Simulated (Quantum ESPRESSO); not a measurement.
## NbC (Niobocarbide): band structure with PBE

The system is NbC (Niobocarbide).

```
CELL_PARAMETERS angstrom
0.00000 2.23455 2.23455
2.23455 0.00000 2.23455
2.23455 2.23455 0.00000
ATOMIC_POSITIONS crystal
Nb 0.00000 0.00000 0.00000
C 0.50000 0.50000 0.50000
```

```json
{"Program": "Quantum ESPRESSO 7.5", "Task": "band structure", "Functional": "PBE", "Potentials or basis": "PseudoDojo 0.4 FR PBE standard", "Cutoff": "1116 eV", "Density cutoff": "4463 eV", "k mesh": "10 × 10 × 10", "Occupations": "fermi-dirac, width 0.05 eV", "Spin": "spin-orbit coupling, no magnetisation", "Mixing beta": "0.5", "Most SCF iterations": "120", "SCF threshold": "4e-10 Ry"}
```

```yaml
Pressure: 3.6 GPa
Band_gap_on_the_k_mesh: none (metal or under the smearing width)
```

Levels at the corners of the path, in eV from the Fermi level:
```tsv
point	band 13	band 14	band 15	band 16	band 17	band 18	band 19	band 20
Γ	-1.28	-1.28	-1.19	-1.19	-0.20	-0.20	-0.13	-0.13
X	-3.80	-3.80	-1.31	-1.31	-1.18	-1.18	2.06	2.06
W	-4.40	-4.40	-4.25	-4.25	1.60	1.60	1.60	1.60
K	-4.16	-4.16	-3.44	-3.44	-0.24	-0.24	2.54	2.54
Γ	-1.28	-1.28	-1.19	-1.19	-0.20	-0.20	-0.13	-0.13
L	-5.09	-5.09	-5.05	-5.05	2.19	2.19	2.20	2.20
U	-4.16	-4.16	-3.44	-3.44	-0.24	-0.24	2.54	2.54
W	-4.40	-4.40	-4.25	-4.25	1.60	1.60	1.60	1.60
L	-5.09	-5.09	-5.05	-5.05	2.19	2.19	2.20	2.20
K	-4.16	-4.16	-3.44	-3.44	-0.24	-0.24	2.54	2.54
U	-4.16	-4.16	-3.44	-3.44	-0.24	-0.24	2.54	2.54
X	-3.80	-3.80	-1.31	-1.31	-1.18	-1.18	2.06	2.06
```

It took 3 min on 1 thread of Arm Neoverse V2 (shared host), peak memory 0.14 GiB.
